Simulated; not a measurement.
BePd:

```
Pd Be
1.0
     2.81300    0.00000    0.00000
     0.00000    2.81300    0.00000
     0.00000    0.00000    2.81300
Pd Be
1 1
Direct
  0.50000 0.50000 0.50000
  0.00000 0.00000 0.00000
```

* Program: an electronic-structure code
* Task: relaxation of cell and atoms
* Functional: LDA
* Potentials or basis: all-electron LAPW, scalar-relativistic
* Basis error allowed: 0.001 eV/atom
* k mesh: 9 × 9 × 9
* Occupations: fermi-dirac, width 0.05 eV
* Spin: no spin polarisation
* Hubbard terms: Pd d U = 3 eV

At the start: volume 11.13 Å³/atom.

Problem. Where does the relaxation end?

Solution. Over 5 steps the energy falls by 13.4 meV/atom and the volume is 10.64 Å³/atom (-4.4 %); space group Pm-3m (No. 221, to 0.05 Å).

Step by step:
| step | energy change (eV) | largest force (eV/Å) | volume (Å³) |
| --- | --- | --- | --- |
| 1 | 0.0000 | 0.0000 | 22.26 |
| 2 | -0.0256 | 0.0000 | 21.08 |
| 3 | -0.0268 | 0.0000 | 21.30 |
| 4 | -0.0268 | 0.0000 | 21.28 |
| 5 | -0.0268 | 0.0000 | 21.28 |

Final structure:
```xyz
2
Lattice="2.7712 0.0000 0.0000 0.0000 2.7712 0.0000 0.0000 0.0000 2.7712" Properties=species:S:1:pos:R:3 pbc="T T T"
Pd    1.3856    1.3856    1.3856
Be    0.0000    0.0000    0.0000
```

Caveat: U is the effective U less J, on atomic orbitals that reach past the spheres; U without spin polarisation on a metal has little footing; the U is typed as a test and isn't derived for this compound.

Timing: the LDA+U cell relaxation behind this (2 atoms in its input) took 19 s of wall time on one thread of Arm Neoverse V2, with a peak memory of 0.3 GiB. The command was `dft run input.yaml --threads 1 --pin off --max-ram 3072MiB --backend cpu --events-out ev --progress --plain --runs-dir out`. The host was shared, and the program was a development build.
